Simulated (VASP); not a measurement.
# K2Se (Fm-3m) in VASP: further runs

Runs on K2Se. Level: r2SCAN. Tasks: single point, relaxation of cell and atoms.

Program: VASP 6.6.1. These are calculated values, not measurements. Logs are shortened: lines on timing, memory, paths and dates and some standing lists are left out, and cuts for length are marked.

## Step 1: The cell of the first run

Symmetry: Fm-3m, No. 225, cubic system. The conventional cell has a = 7.672 Å, b = 7.672 Å, c = 7.672 Å, α = 90.00°, β = 90.00°, γ = 90.00°. Within 4.4 Å of K (site symmetry -43m) lie 4 Se at 3.32 Å and 6 K at 3.84 Å. Se (site symmetry m-3m) has 8 K at 3.32 Å within 4.4 Å.

## Step 2: Single point, r2SCAN

File POSCAR:

```
K2Se
1.0
    0.0000000000      3.8359560000      3.8359560000
    3.8359560000      0.0000000000      3.8359560000
    3.8359560000      3.8359560000      0.0000000000
K Se
2 1
Direct
    0.2500000000      0.2500000000      0.2500000000
    0.7500000000      0.7500000000      0.7500000000
    0.0000000000      0.0000000000      0.0000000000
```

File INCAR.step1:

```
PREC     = Accurate       # precision mode
ENCUT    = 520            # plane-wave cutoff, eV
ISMEAR   = 0              # smearing method
SIGMA    = 0.02           # smearing width, eV
LREAL    = False          # projectors in reciprocal space
LASPH    = True           # aspherical terms in the spheres
NELM     = 100            # most SCF steps
NBANDS   = 19             # bands
GGA      = PE             # functional
ALGO     = Normal         # electronic algorithm
EDIFF    = 1E-4           # SCF threshold, eV
LWAVE    = True           # write WAVECAR
LCHARG   = False          # write CHGCAR
```

File INCAR.step2:

```
PREC     = Accurate       # precision mode
ENCUT    = 520            # plane-wave cutoff, eV
EDIFF    = 1E-7           # SCF threshold, eV
ISMEAR   = 0              # smearing method
SIGMA    = 0.02           # smearing width, eV
LREAL    = False          # projectors in reciprocal space
LASPH    = True           # aspherical terms in the spheres
NELM     = 100            # most SCF steps
ALGO     = Normal         # electronic algorithm
ISIF     = 2              # what is computed and relaxed
LWAVE    = False          # write WAVECAR
LCHARG   = False          # write CHGCAR
METAGGA  = R2SCAN         # meta-GGA
LMIXTAU  = True         
NBANDS   = 19             # bands
ISTART   = 1
```

File KPOINTS:

```
regular mesh
0
Gamma
  6 6 6
```

Potentials or basis: VASP PAW PBE potentials, release 64 (K_sv, Se).

Started as:

```
cat potpaw_PBE.64/K_sv/POTCAR potpaw_PBE.64/Se/POTCAR > POTCAR
cp INCAR.step1 INCAR
mpirun -np 1 vasp_std > vasp.out
cp INCAR.step2 INCAR
mpirun -np 1 vasp_std > vasp.out
```

OUTCAR:

```text
PREC = Accurate
   ENCUT = 520
   EDIFF = 1E-7
   ISMEAR = 0
   LREAL = False
   LASPH = True
   NELM = 100
   ISIF = 2
   METAGGA = R2SCAN
   ISTART = 1

 ion  position               nearest neighbor table
   1  0.250  0.250  0.250-
   2  0.750  0.750  0.750-
   3  0.000  0.000  0.000-

  LATTYP: Found a face centered cubic cell.
 ALAT       =     7.6719120000

  Lattice vectors:

 A1 = (   0.0000000000,   3.8359560000,   3.8359560000)
 A2 = (   3.8359560000,   0.0000000000,   3.8359560000)
 A3 = (   3.8359560000,   3.8359560000,   0.0000000000)

Analysis of symmetry for initial positions (statically):
=====================================================================
 Subroutine PRICEL returns:
 Original cell was already a primitive cell.

 Routine SETGRP: Setting up the symmetry group for a
 face centered cubic supercell.

 Subroutine GETGRP returns: Found 48 space group operations
 (whereof 48 operations were pure point group operations)
 out of a pool of 48 trial point group operations.

The static configuration has the point symmetry O_h .

Analysis of symmetry for dynamics (positions and initial velocities):
=====================================================================
 Subroutine PRICEL returns:
 Original cell was already a primitive cell.

 Routine SETGRP: Setting up the symmetry group for a
 face centered cubic supercell.

 Subroutine GETGRP returns: Found 48 space group operations
 (whereof 48 operations were pure point group operations)
 out of a pool of 48 trial point group operations.

The dynamic configuration has the point symmetry O_h .

 Subroutine INISYM returns: Found 48 space group operations
 (whereof 48 operations are pure point group operations),
 and found     1 'primitive' translations

----------------------------------------------------------------------------------------

                                     Primitive cell

  volume of cell :     112.8888

  direct lattice vectors                    reciprocal lattice vectors
     0.000000000  3.835956000  3.835956000    -0.130345604  0.130345604  0.130345604
     3.835956000  0.000000000  3.835956000     0.130345604 -0.130345604  0.130345604
     3.835956000  3.835956000  0.000000000     0.130345604  0.130345604 -0.130345604

  length of vectors
     5.424861000  5.424861000  5.424861000     0.225765208  0.225765208  0.225765208

  position of ions in fractional coordinates (direct lattice)
     0.250000000  0.250000000  0.250000000
     0.750000000  0.750000000  0.750000000
     0.000000000  0.000000000  0.000000000

  ion indices of the primitive-cell ions
   primitive index   ion index
                 1           1
                 2           2
                 3           3

----------------------------------------------------------------------------------------

 KPOINTS: regular mesh

Automatic generation of k-mesh.
 Grid dimensions read from file:
 generate k-points for:    6    6    6

 Generating k-lattice:

  Cartesian coordinates                     Fractional coordinates (reciprocal lattice)
    -0.021724267  0.021724267  0.021724267     0.166666667  0.000000000  0.000000000
     0.021724267 -0.021724267  0.021724267     0.000000000  0.166666667  0.000000000
     0.021724267  0.021724267 -0.021724267     0.000000000  0.000000000  0.166666667

  Length of vectors
     0.037627535  0.037627535  0.037627535

  Shift w.r.t. Gamma in fractional coordinates (k-lattice)
     0.000000000  0.000000000  0.000000000

 Subroutine IBZKPT returns following result:
 ===========================================

 Found     16 irreducible k-points:

 Following reciprocal coordinates:
            Coordinates               Weight
  0.000000  0.000000  0.000000      1.000000
  0.166667  0.000000  0.000000      8.000000
  0.333333  0.000000  0.000000      8.000000
  0.500000  0.000000  0.000000      4.000000
  0.166667  0.166667  0.000000      6.000000
  0.333333  0.166667  0.000000     24.000000
[... 8 lines left out ...]
 -0.333333  0.333333  0.166667     24.000000
 -0.333333  0.500000  0.166667     12.000000
   k-points           NKPTS =     16   k-points in BZ     NKDIM =     16   number of bands    NBANDS=     19
   number of dos      NEDOS =    301   number of ions     NIONS =      3
   total plane-waves  NPLWV =  64000
   dimension x,y,z NGX =    40 NGY =   40 NGZ =   40
   dimension x,y,z NGXF=    80 NGYF=   80 NGZF=   80
   ions per type =               2   1
   NGX,Y,Z   is equivalent  to a cutoff of  12.26, 12.26, 12.26 a.u.
   NGXF,Y,Z  is equivalent  to a cutoff of  24.52, 24.52, 24.52 a.u.
 SYSTEM =  unknown system
   PREC   = accura    normal or accurate (medium, high low for compatibility)
   ISTART =      1    job   : 0-new  1-cont  2-samecut
   ICHARG =      0    charge: 1-file 2-atom 10-const
   ISPIN  =      1    spin polarized calculation?
   LNONCOLLINEAR =      F non collinear calculations
   LSORBIT =      F    spin-orbit coupling
   LASPH  =      T    aspherical Exc in radial PAW
   ENCUT  =  520.0 eV  38.22 Ry    6.18 a.u.  10.09 10.09 10.09*2*pi/ulx,y,z
   NELM   =    100;   NELMIN=  2; NELMDL=  0     # of ELM steps
   EDIFF  = 0.1E-06   stopping-criterion for ELM
   LREAL  =      F    real-space projection
   EDIFFG = 0.1E-05   stopping-criterion for IOM
   NSW    =      0    number of steps for IOM
   IBRION =     -1    ionic relax: 0-MD 1-quasi-New 2-CG
   NFREE  =      0    steps in history (QN), initial steepest desc. (CG)
   ISIF   =      2    stress and relaxation
   ISYM   =      2    0-nonsym 1-usesym 2-fastsym
   POTIM  = 0.5000    time-step for ionic-motion
   TEBEG  =    0.0;   TEEND  =   0.0 temperature during run
   PSTRESS=    0.0 pullay stress
   NELECT =      24.0000    total number of electrons
   NUPDOWN=      -1.0000    fix difference up-down
   EMIN   =  10.00;   EMAX   =-10.00  energy-range for DOS
   EFERMI =   0.00;   METHOD = LEGACY
   ISMEAR =     0;   SIGMA  =   0.02  broadening in eV -4-tet -1-fermi 0-gaus
   EFERMI_NEDOS =   21; number of points for ismear=-14 and -15
   IALGO  =     38    algorithm
   IMIX   =      4    mixing-type and parameters
     AMIX     =   0.40;   BMIX     =  1.00
     AMIX_MAG =   1.60;   BMIX_MAG =  1.00
  volume/ion in A,a.u.               =      37.63       253.94
  Fermi-wavevector in a.u.,A,eV,Ry     =   0.977076  1.846406 12.989173  0.954677
  Thomas-Fermi vector in A             =   2.107745
   LORBIT       =      0    0 simple, 1 ext, 2 COOP (PROOUT), +10 PAW based schemes
   METAGGA = R2SCAN    functional components
   LHFCALC =     F    Hartree Fock is set to
   AEXX    =    0.0000 exact exchange contribution
   IVDW    =     0    specifies the selected vdW correction
   LEPSILON=     F    determine dielectric tensor
   LRPA    =     F    only Hartree local field effects (RPA)
 non-spin polarized calculation
 Gauss-broadening in eV      SIGMA  =   0.02
  energy-cutoff  :      520.00
  volume of cell :      112.89
 maximum number of plane-waves:      3071
   NGX = 21   NGY = 21   NGZ = 21

 number of electron      24.0000000 magnetization

 Free energy of the ion-electron system (eV)
  ---------------------------------------------------
  ext. energy  EPLUGINS =         0.00000000
  ---------------------------------------------------
  free energy    TOTEN  =       -30.22855536 eV

  energy without entropy =      -30.22855536  energy(sigma->0) =      -30.22855536

 E-fermi :  -0.7776     XC(G=0):  -7.4935

 val. band max:       -0.9006185435   @ k =   0.5000   0.5000   0.0000
 cond. band min:       1.6533420385   @ k =   0.0000   0.0000   0.0000
 fundamental gap:      2.5539605820
 Fermi energy:        -0.7775816569

 k-point     1 :       0.0000    0.0000    0.0000
  band No.  band energies     occupation
      1     -31.4825      2.00000
      2     -31.4295      2.00000
      3     -14.2821      2.00000
      4     -14.2821      2.00000
      5     -14.2821      2.00000
      6     -14.1093      2.00000
[... 11 lines left out ...]
     18       6.9607      0.00000
     19       7.5208      0.00000

 k-point     2 :       0.1667    0.0000    0.0000
  band No.  band energies     occupation
      1     -31.4787      2.00000
      2     -31.4328      2.00000
      3     -14.2782      2.00000
      4     -14.2719      2.00000
      5     -14.2719      2.00000
      6     -14.1422      2.00000
[... 11 lines left out ...]
     18       7.1190      0.00000
     19       7.1190      0.00000

 k-point     3 :       0.3333    0.0000    0.0000
  band No.  band energies     occupation
      1     -31.4687      2.00000
      2     -31.4422      2.00000
      3     -14.2780      2.00000
      4     -14.2432      2.00000
      5     -14.2432      2.00000
      6     -14.1972      2.00000
[... 11 lines left out ...]
     18       7.0541      0.00000
     19       7.0541      0.00000

 k-point     4 :       0.5000    0.0000    0.0000
  band No.  band energies     occupation
      1     -31.4553      2.00000
      2     -31.4553      2.00000
      3     -14.2874      2.00000
      4     -14.2137      2.00000
      5     -14.2056      2.00000
      6     -14.2056      2.00000
[... 11 lines left out ...]
     18       7.0398      0.00000
     19       7.1448      0.00000

 k-point     5 :       0.1667    0.1667    0.0000
  band No.  band energies     occupation
      1     -31.4778      2.00000
      2     -31.4337      2.00000
      3     -14.2936      2.00000
      4     -14.2936      2.00000
      5     -14.2275      2.00000
      6     -14.1988      2.00000
[... 11 lines left out ...]
     18       6.9026      0.00000
     19       6.9026      0.00000

 k-point     6 :       0.3333    0.1667    0.0000
  band No.  band energies     occupation
      1     -31.4707      2.00000
      2     -31.4402      2.00000
      3     -14.3087      2.00000
      4     -14.2912      2.00000
      5     -14.2672      2.00000
      6     -14.1769      2.00000
[... 11 lines left out ...]
     18       6.8998      0.00000
     19       7.4019      0.00000

 k-point     7 :       0.5000    0.1667    0.0000
  band No.  band energies     occupation
      1     -31.4597      2.00000
      2     -31.4508      2.00000
      3     -14.3472      2.00000
      4     -14.2735      2.00000
      5     -14.2635      2.00000
      6     -14.1553      2.00000
[... 11 lines left out ...]
     18       6.6545      0.00000
     19       7.5368      0.00000

 k-point     8 :      -0.3333    0.1667    0.0000
  band No.  band energies     occupation
      1     -31.4629      2.00000
      2     -31.4477      2.00000
      3     -14.3450      2.00000
      4     -14.2546      2.00000
      5     -14.2169      2.00000
      6     -14.1992      2.00000
[... 80 lines left out ...]
 k-point    12 :      -0.3333    0.3333    0.0000
  band No.  band energies     occupation
      1     -31.4551      2.00000
      2     -31.4551      2.00000
      3     -14.4087      2.00000
      4     -14.2948      2.00000
      5     -14.2736      2.00000
      6     -14.1429      2.00000
[... 11 lines left out ...]
     18       6.5603      0.00000
     19       7.5211      0.00000

 k-point    13 :       0.5000    0.5000    0.0000
  band No.  band energies     occupation
      1     -31.4638      2.00000
      2     -31.4463      2.00000
      3     -14.4461      2.00000
      4     -14.3276      2.00000
      5     -14.3276      2.00000
      6     -14.0820      2.00000
[... 11 lines left out ...]
     18       6.8622      0.00000
     19       7.0531      0.00000

 k-point    14 :       0.5000    0.3333    0.1667
  band No.  band energies     occupation
      1     -31.4641      2.00000
      2     -31.4464      2.00000
      3     -14.3730      2.00000
      4     -14.3135      2.00000
      5     -14.2579      2.00000
      6     -14.1557      2.00000
[... 11 lines left out ...]
     18       6.9074      0.00000
     19       7.4336      0.00000

 k-point    15 :      -0.3333    0.3333    0.1667
  band No.  band energies     occupation
      1     -31.4551      2.00000
      2     -31.4551      2.00000
      3     -14.4036      2.00000
      4     -14.3265      2.00000
      5     -14.2092      2.00000
      6     -14.2071      2.00000
[... 11 lines left out ...]
     18       6.6902      0.00000
     19       7.4536      0.00000

 k-point    16 :      -0.3333    0.5000    0.1667
  band No.  band energies     occupation
      1     -31.4594      2.00000
      2     -31.4507      2.00000
      3     -14.4338      2.00000
      4     -14.3407      2.00000
      5     -14.2676      2.00000
      6     -14.1449      2.00000
[... 11 lines left out ...]
     18       6.8529      0.00000
     19       7.1298      0.00000

------------------------ aborting loop because EDIFF is reached ----------------------------------------

  FORCE on cell =-STRESS in cart. coord.  units (eV):
  Direction    XX          YY          ZZ          XY          YZ          ZX
  --------------------------------------------------------------------------------------
  -------------------------------------------------------------------------------------
  Total        0.0581974      0.0581974      0.0581974      0.0000000      0.0000000      0.0000000
  in kB        0.8259676      0.8259676      0.8259676      0.0000000      0.0000000      0.0000000
  external PRESSURE =       0.8259676 kB  Pullay stress =       0.0000000 kB

 VOLUME and BASIS-vectors are now :
 -----------------------------------------------------------------------------
  energy-cutoff  :      520.00
  volume of cell :      112.89
      direct lattice vectors                 reciprocal lattice vectors
     0.000000000  3.835956000  3.835956000    -0.130345604  0.130345604  0.130345604
     3.835956000  0.000000000  3.835956000     0.130345604 -0.130345604  0.130345604
     3.835956000  3.835956000  0.000000000     0.130345604  0.130345604 -0.130345604

 POSITION                                       TOTAL-FORCE (eV/Angst)
 -----------------------------------------------------------------------------------
      1.91798      1.91798      1.91798         0.000000      0.000000      0.000000
      5.75393      5.75393      5.75393        -0.000000     -0.000000      0.000000
      0.00000      0.00000      0.00000         0.000000      0.000000     -0.000000
 -----------------------------------------------------------------------------------
    total drift:                               -0.000000     -0.000000      0.000000

  FREE ENERGIE OF THE ION-ELECTRON SYSTEM (eV)
  ---------------------------------------------------
  free  energy   TOTEN  =       -30.2285553595 eV

  energy  without entropy=      -30.2285553595  energy(sigma->0) =      -30.22855536
```

Wall time 1.8 min (1 thread of AMD EPYC 9R45 (Zen 5), shared host); peak memory 0.23 GiB.

What came out:

```yaml
Free_energy: -30.2286 eV
Pressure: 0.1 GPa
Band_gap_on_the_k_mesh: 2.55 eV (least direct gap 2.69 eV)
```

Levels at points of the mesh, in eV from the valence-band top:
```csv
k point,band 9,band 10,band 11,band 12,band 13,band 14,band 15,band 16
"(0.00, 0.00, 0.00)",-10.38,-0.13,-0.13,-0.13,2.55,5.81,5.81,7.86
"(0.50, 0.00, 0.00)",-10.21,-0.64,-0.03,-0.03,4.95,5.11,5.98,5.98
"(0.50, 0.50, 0.00)",-10.17,-0.72,0.00,0.00,3.59,5.57,7.00,7.13
```

Caveat: the PAW data sets were made with another functional, which shifts forces and pressure a little.

(Continued in part 2 of 2.)
